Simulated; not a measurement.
Gradients in Cs3CdBr5 at several cell volumes

Reference cell: a COD entry, its atoms then relaxed with PBE in this cell.

Space group I4/mcm (No. 140); a = 9.5630, c = 15.8619 Å.

| site | Wyckoff | site symmetry | x | y | z |
| --- | --- | --- | --- | --- | --- |
| Cs1 | 4a | 422 | 0.0000 | 0.0000 | 0.2500 |
| Cs3 | 8h | m.2m | 0.1561 | 0.6561 | 0.0000 |
| Cd | 4b | -42m | 0.5000 | 0.0000 | 0.2500 |
| Br9 | 4c | 4/m.. | 0.0000 | 0.0000 | 0.0000 |
| Br11 | 16l | ..m | 0.1534 | 0.6534 | 0.3494 |

One atom of each set is listed; the run and its k-mesh use a cell of 18 atoms with edges of 10.42, 10.42, 10.42 Å.

Method: Kohn–Sham DFT, PBE, plane waves and PAW, scalar-relativistic, 420 eV cutoff, Γ-centred 4×4×4 k-points, Fermi–Dirac smearing 0.02 eV.

The cell is scaled uniformly, and the ions keep their fractional positions.

Q: How do the gradients (10²¹ V/m²) respond?

A: 

```json
{"V/V₀": "0.99", "Cs1 V_zz (η)": "-2.15 (0.00)", "Cs3 V_zz (η)": "-6.42 (0.17)", "Cd V_zz (η)": "-1.67 (0.00)", "Br9 V_zz (η)": "0.68 (0.00)", "Br11 V_zz (η)": "23.3 (0.00)"}
{"V/V₀": "1.00", "Cs1 V_zz (η)": "-2.13 (0.00)", "Cs3 V_zz (η)": "-6.35 (0.17)", "Cd V_zz (η)": "-1.65 (0.00)", "Br9 V_zz (η)": "0.62 (0.00)", "Br11 V_zz (η)": "23.4 (0.00)"}
{"V/V₀": "1.02", "Cs1 V_zz (η)": "-2.09 (0.00)", "Cs3 V_zz (η)": "-6.22 (0.18)", "Cd V_zz (η)": "-1.63 (0.00)", "Br9 V_zz (η)": "0.49 (0.00)", "Br11 V_zz (η)": "23.8 (0.00)"}
{"V/V₀": "1.03", "Cs1 V_zz (η)": "-2.07 (0.00)", "Cs3 V_zz (η)": "-6.15 (0.18)", "Cd V_zz (η)": "-1.62 (0.00)", "Br9 V_zz (η)": "0.42 (0.00)", "Br11 V_zz (η)": "23.9 (0.01)"}
{"V/V₀": "1.06", "Cs1 V_zz (η)": "-2.02 (0.00)", "Cs3 V_zz (η)": "-5.97 (0.19)", "Cd V_zz (η)": "-1.58 (0.00)", "Br9 V_zz (η)": "0.24 (0.00)", "Br11 V_zz (η)": "24.4 (0.01)"}
```

Logarithmic slopes d ln|V_zz|/d ln V over the series: Cs1 -0.9, Cs3 -1.1, Cd -0.8, Br9 -14.9, Br11 0.7. Point charges on a uniformly scaled lattice would give −1; charge that moves in the bonds makes the difference. Slopes far above 3 in size belong to small values that are left over from large contributions.

The atoms aren't relaxed in the scaled cells (forces up to 0.28 eV/Å): every bond scales with the cell, where a real crystal would keep its stiff bonds nearly fixed.

Without spin–orbit coupling (the program notes it for Cd and Cs) the gradients can shift by some per cent, and by up to a factor of two, as the program warns.

Cost: 5 timed runs behind this (inputs of 18 atoms) took 47 to 82 s of wall time each (median 48 s), on 2 threads of Arm Neoverse V2. Launch command: `dft run input.yaml --threads 2 --pin off --max-ram 5120MiB --backend cpu --events-out ev --progress --plain --runs-dir out`. The hosts were shared, and the program was a development build.
